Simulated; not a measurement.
## Magnetovolume behaviour of MnPt (P4/mmm)

```
Mn Pt
1.0
     2.83000    0.00000    0.00000
     0.00000    2.83000    0.00000
     0.00000    0.00000    3.66000
Mn Pt
1 1
Direct
  0.00000 0.00000 0.00000
  0.50000 0.50000 0.50000
```

The reference geometry is a structure as deposited in COD; nothing is relaxed.

Settings: PBE, 12×12×9 k mesh, Fermi–Dirac smearing of 0.05 eV. PAW means the program on its default frozen-core files; LAPW is all-electron LAPW. Site moments are integrated in spheres about the atoms, whose radii differ between the methods. Start moments of the first PAW run (μB): Mn1 4.

The cell shown is scaled evenly to other volumes, and every spin-polarised run starts from the same moments.

The search for lower states is left at its default.

Task: Over V/V₀ from 0.66 to 1.25, do the moments collapse, and if so where?

Result: The moments are gone at V/V₀ = 0.66 (174 GPa), and present from 0.74 (91 GPa) upwards, where the largest is 1.33 μB at first. Between V/V₀ = 0.86 and 0.8 the largest moment drops from 2.88 to 1.76 μB.
```csv
V/V₀,Å³/atom,M PAW (μB/cell),M LAPW (μB/cell),"largest site moment, PAW (μB)",P PAW (GPa),P LAPW (GPa),"F − F(unpolarised), PAW (meV/atom)"
0.66,9.67,0.00,–,0.00,173.9,–,0
0.74,10.85,1.50,–,1.33,91.5,–,-21
0.8,11.73,1.96,1.96,1.76,52.0,52.0,-71
0.86,12.60,3.21,–,2.88,35.5,–,-138
0.92,13.48,3.85,3.85,3.42,21.4,21.3,-272
0.96,14.07,4.07,4.07,3.61,12.4,12.3,-367
1,14.66,4.23,4.23,3.76,4.8,4.7,-460
1.04,15.24,4.32,4.32,3.85,-1.8,-1.8,-550
1.1,16.12,4.40,4.40,3.96,-9.4,-9.4,-675
1.25,18.32,4.57,–,4.18,-19.7,–,-940
```

Task: How fast does the largest site moment change with volume about V₀?

Result: d ln m/d ln V ≈ ln(3.851/3.614)/ln(1.04/0.96) = 0.80. Wider spacing narrows the bands and raises the moment.

Task: Fit a third-order Birch–Murnaghan equation to the PAW pressures of the magnetic runs between 0.85 and 1.11 V₀. What are the zero-pressure volume and bulk modulus, and what do the unpolarised runs give?

Result: V = 15.10 Å³/atom (1.030 V₀), B = 161 GPa, B′ = 2.5, with a worst miss of 0.51 GPa. The unpolarised pressures, 14.4, -4.5, -13.5, -20.4, -25.7, -31.1 GPa at V/V₀ = 0.86, 0.92, 0.96, 1, 1.04, 1.1, give 13.24 Å³/atom and 259 GPa, so the moments change the volume by +14.1 %. Cell shape and inner coordinates are held, so these aren't the relaxed crystal's values unless symmetry fixes them.

Under strong compression frozen cores are worth checking against an all-electron run. Spin–orbit coupling is left out although heavy atoms are present. The magnetic state is the one that this cell and start allow. It needn't be the compound's measured order, which may need a larger cell or be absent.

Cost: 26 timed runs behind this (inputs of 2 atoms) took 2.6 to 98 s of wall time each (median 12 s), on one thread of Arm Neoverse V2. Launch command: `dft run input.yaml --threads 1 --pin off --max-ram 3072MiB --backend cpu --events-out ev --progress --plain --runs-dir out`. The hosts were shared, so the times are rough. The program was a development build.
